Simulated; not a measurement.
ZrTiN2: equation of state with r2SCAN

ZrTiN2:

```
Zr Ti N
1.0
     1.57391    0.90870    5.11815
    -1.57391    0.90870    5.11815
     0.00000   -1.81740    5.11815
Zr Ti N
1 1 2
Direct
  0.50000 0.50000 0.50000
  0.00000 0.00000 0.00000
  0.25633 0.25633 0.25633
  0.74367 0.74367 0.74367
```

The cell comes from a database or a generator and needn't be the stable form of this composition.

| Item | Value |
| --- | --- |
| Program | unnamed code |
| Task | equation of state |
| Functional | r2SCAN |
| Potentials or basis | built-in PAW |
| Cutoff | 500 eV |
| Density cutoff | 2000 eV |
| k mesh | 10 × 10 × 10 |
| Occupations | fermi-dirac, width 0.05 eV |
| Spin | no spin polarisation |

```json
{"Equilibrium volume": "10.78 Å³/atom", "Bulk modulus at fixed shape and positions": "274 GPa", "Pressure derivative of the bulk modulus": "4.2"}
```

Energy against volume, from the lowest point:
```
volume (Å³/atom)  energy (meV/atom)
          10.321              17.63
          10.541               4.52
          10.760               0.00
          10.980               3.21
          11.200              13.36
          11.419              29.75
          11.639              51.75
```

All runs of the series together: 73 s on 2 threads of Arm Neoverse V1, with other jobs on the host.

Caveat: the cell was scaled at fixed shape and fractional positions, which overstates the stiffness of a crystal with free parameters, most of all of layers and chains; the PAW data sets were made with another functional, which shifts forces and pressure a little.
